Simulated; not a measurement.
Method: DFT PBE, scalar-relativistic, plane waves, PAW. Settings: cutoff 420 eV, Γ-centred meshes spaced at most about 0.3 Å⁻¹ (2π included), Gaussian smearing. No spin polarisation.

Temperature and zero-point effects are left out.

Two forms of LiCl were relaxed alike.

A.

```
CELL_PARAMETERS angstrom
3.92538 0.00000 0.00000
-1.96269 3.39948 0.00000
0.00000 0.00000 6.28939
ATOMIC_POSITIONS crystal
Li 0.66667 0.33333 0.87779
Li 0.33333 0.66667 0.37779
Cl 0.66667 0.33333 0.49721
Cl 0.33333 0.66667 0.99721
```

B.

```
CELL_PARAMETERS angstrom
3.90783 0.00000 0.00000
-1.95392 3.38428 0.00000
0.00000 0.00000 15.84528
ATOMIC_POSITIONS crystal
Li 0.33333 0.66667 0.12486
Li 0.33333 0.66667 0.52455
Li 0.66667 0.33333 0.72384
Li 0.00000 0.00000 0.92440
Li 0.66667 0.33333 0.32533
Cl 0.33333 0.66667 0.67509
Cl 0.00000 0.00000 0.07538
Cl 0.66667 0.33333 0.87490
Cl 0.33333 0.66667 0.27585
Cl 0.66667 0.33333 0.47581
```

**Question.** Which is lower in energy, and by how much?

**Answer.** They are level within the accuracy (3 meV/atom apart, with A the lower in these runs). A has the wurtzite type, space group P6_3mc (No. 186), 21.0 Å³/atom and a gap of 5.94 eV on its mesh; B has space group P3m1 (No. 156), 21.0 Å³/atom and a gap of 5.95 eV. In A, Li has 4 Cl at 2.39 Å; around Cl lie 4 Li at 2.39 Å. In B, Li on its first site is surrounded by 4 Cl at 2.39 Å; around Li on its second site lie 4 Cl at 2.38–2.39 Å; Cl on its first site has 4 Li at 2.38–2.39 Å; 7 more sites not described. Origin: A, reached from a Materials Project cell, among other starts; B, invented. Shaken at random and relaxed again, B came back. Checks on A: no imaginary mode on a 2×2×1 q mesh. Checks on B: no imaginary mode on a 2×2×1 q mesh.

Kohn–Sham gaps at this level usually fall short of measured ones.
